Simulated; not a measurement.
**Phonons of InRh (Pm-3m)**

```yaml
crystal:
  lattice:
    - [3.18920, 0.00000, 0.00000]
    - [0.00000, 3.18920, 0.00000]
    - [0.00000, 0.00000, 3.18920]
  atoms:
    - { symbol: In, position: [0.50000, 0.50000, 0.50000] }
    - { symbol: Rh, position: [0.00000, 0.00000, 0.00000] }
```

Unless marked otherwise, the numbers come from PBEsol, all-electron LAPW, scalar-relativistic. k mesh 12×12×12, Fermi-Dirac smearing of 0.050 eV, basis error target 1 meV/atom. The cell was relaxed by PAW under this functional.

Atoms are displaced by 0.01 Å in the smallest supercells that hold the wave vectors of a 2×2×2 mesh. Negative values stand for unstable modes.

Task: What are the phonon energies at the solved wave vectors, in meV?

Result: 

```json
{"q": "0.000 0.000 0.000", "point": "Gamma", "modes (meV)": "22.07 (×3)"}
{"q": "0.500 0.000 0.000", "point": "X", "modes (meV)": "14.31 (×2), 15.77 (×2), 20.87, 23.28"}
{"q": "0.500 0.500 0.000", "point": "M", "modes (meV)": "10.75 (×2), 14.79, 15.64, 26.08 (×2)"}
{"q": "0.500 0.500 0.500", "point": "R", "modes (meV)": "15.90 (×3), 20.89 (×3)"}
```

Task: Is the structure dynamically stable at these wave vectors?

Result: Yes, no mode is unstable there; wave vectors off this mesh aren't tested.

Task: How do the optical zone-centre modes decompose, and which are active?

Result: Point group m-3m: Γ_opt = T1u.

| label | meV | activity | mostly |
| --- | --- | --- | --- |
| T1u | 22.07 | IR | Rh (53 %) |

In a metal the activity is that of symmetry alone; free carriers screen the infrared modes.

Task: How well do frozen-core PAW files reproduce these all-electron values?

Result: With a cutoff of 420 eV and displacements of 0.0025 Å, the r.m.s. difference over the modes is 0.1 cm⁻¹; the largest difference is 210.5 (PAW) against 210.4 cm⁻¹ (LAPW).

Limits of these numbers: responses of metals move with mesh and smearing; the frozen-core PAW files of the compared runs were fitted under PBE, their cores solved anew for this functional.

Of two timed runs behind this (PBEsol phonon), the shorter took 5 min of wall time and the longer 53 min, on one thread of Arm Neoverse V2. Launch command: `dft run input.yaml --threads 1 --pin off --max-ram 3072MiB --backend cpu --events-out ev --progress --plain --runs-dir out`. The hosts were shared with other jobs. The program was a development build.
